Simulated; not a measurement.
**BaSn₂: strain energy, fitted**

BaSn₂, P-3m1, a = 4.761 Å, c = 5.571 Å. The structure is a COD entry; whether it is the stable form wasn't checked. The program: PBE, PAW, 420 eV, Γ-centred 9×9×6 mesh on 3 atoms, Gaussian smearing 0.01 eV; no spin polarisation. Series: equal strain along all axes, cell held, atoms relaxed; x is the strain in per cent. y is the free energy over the unstrained cell, V0 = 36.453 Å³/atom.

```tsv
x (%)	y (meV/atom)
-6.0	?
-4.0	61.32
-2.0	13.91
0.0	0.00
2.0	13.17
4.0	48.84
6.0	102.58
```

Question: Fit y = c2 x² + c3 x³ to the other rows, turn c2 into a modulus, and predict the missing energy.

Answer: Least squares on the rows shown. y = 3.4366 x² − 0.097689 x³. In eV per unit strain² c2 is 34.37; the stiffness is B for this strain (E = 9/2 B V0 ε², shape held): 2 × 34.37 × 160.2 / (9 × 36.453) = 34 GPa. At x = -6.0 the fit asked for gives 144.82 meV/atom. The run gave 150.41 meV/atom, so the fit is 5.59 meV/atom too low, 3.7 % of the span of the series, against an rms of 0.30 meV/atom on the fitted rows. The row lies outside the fitted range. With a term in x⁴ added, a fit to the same known rows predicts 144.71 meV/atom, no real gain.

Where the gap has closed, the smearing of 0.02 eV or less is narrow for a metal on this mesh.

Wall time of the runs with 3 atoms in the input, where recorded: PBE single point, 8.2 s; PBE relaxation (6 runs), 13 to 18 s each. They ran on one thread (processor not recorded). Launch command of the longest: `dft run input.yaml --threads 1 --pin off --max-ram 1331MiB --backend cpu --events-out ev --progress --plain --runs-dir out`. Each time covers all that its run computed. The program was a development build.
